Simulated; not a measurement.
Input of a run:

The input input.yaml:

```yaml
crystal:
  lattice:
    - [4.52, 0.0, 0.0]
    - [-2.26, 3.9144348251, 0.0]
    - [0.0, 0.0, 7.33]
  atoms:
    - { symbol: Te, position: [0.6666666667, 0.3333333333, 0.885] }
    - { symbol: Te, position: [0.3333333333, 0.6666666667, 0.385] }
    - { symbol: Mg, position: [0.6666666667, 0.3333333333, 0.5] }
    - { symbol: Mg, position: [0.3333333333, 0.6666666667, 0.0] }
hamiltonian:
  xc: pbesol
  pseudopotentials: { kind: paw_fr }
magnetization:
  noncollinear: true
  spin_orbit: true
kpoints:
  mp_grid: { grid: [5, 5, 3] }
  band_path:
    path:
      - [[0.0, 0.0, 0.0], [0.5, 0.0, 0.0], [0.3333333333, 0.3333333333, 0.0], [0.0, 0.0, 0.0], [0.0, 0.0, 0.5], [0.5, 0.0, 0.5], [0.3333333333, 0.3333333333, 0.5], [0.0, 0.0, 0.5]]
      - [[0.5, 0.0, 0.5], [0.5, 0.0, 0.0]]
      - [[0.3333333333, 0.3333333333, 0.0], [0.3333333333, 0.3333333333, 0.5]]
    npoints: 14
scf:
  occupations: { method: fermi_dirac, width: 0.05 }
  n_extra_bands: 10
output:
  forces: true
  stress: true
  eigenvalues: true
  fatbands: true
```

Potentials or basis: built-in PAW.

The run is started by

```console
$ dft run input.yaml --threads 2 --pin off --max-ram 5632MiB --backend cpu --events-out ev --progress --plain --runs-dir out
```

Predict the band gap along the path.

2.21 eV, direct.

Estimate the band gap on the k mesh.

2.21 eV, direct.

Predict the pressure.

1.2 GPa.

What does it give for the largest force?

0.224 eV/Å.

Levels at the corners of the path, in eV from the valence-band top:
```
point  band 48  band 49  band 50  band 51  band 52  band 53  band 54  band 55  band 56  band 57
    Γ    -0.64    -0.11    -0.11     0.00     0.00     2.21     2.21     2.61     2.61     4.93
    M    -1.61    -1.41    -1.41    -0.76    -0.76     2.71     2.71     3.51     3.51     3.96
    K    -1.94    -1.86    -1.64    -1.60    -1.60     3.12     3.12     5.24     5.54     5.61
    Γ    -0.64    -0.11    -0.11     0.00     0.00     2.21     2.21     2.61     2.61     4.93
    A    -0.89    -0.39    -0.39    -0.39    -0.39     3.15     3.15     3.15     3.15     5.18
    L    -1.49    -1.03    -1.03    -1.03    -1.03     2.85     2.85     2.85     2.85     3.86
    H    -2.26    -0.98    -0.98    -0.84    -0.84     3.55     3.55     3.57     3.57     4.71
    A    -0.89    -0.39    -0.39    -0.39    -0.39     3.15     3.15     3.15     3.15     5.18
    L    -1.49    -1.03    -1.03    -1.03    -1.03     2.85     2.85     2.85     2.85     3.86
    M    -1.61    -1.41    -1.41    -0.76    -0.76     2.71     2.71     3.51     3.51     3.96
    K    -1.94    -1.86    -1.64    -1.60    -1.60     3.12     3.12     5.24     5.54     5.61
    H    -2.26    -0.98    -0.98    -0.84    -0.84     3.55     3.55     3.57     3.57     4.71
```

Caveat: the PAW data sets come from PBE, with cores solved anew for the run's functional, which leaves a small shift of forces and pressure. PBEsol gaps usually lie below the measured ones, often by a third to a half.
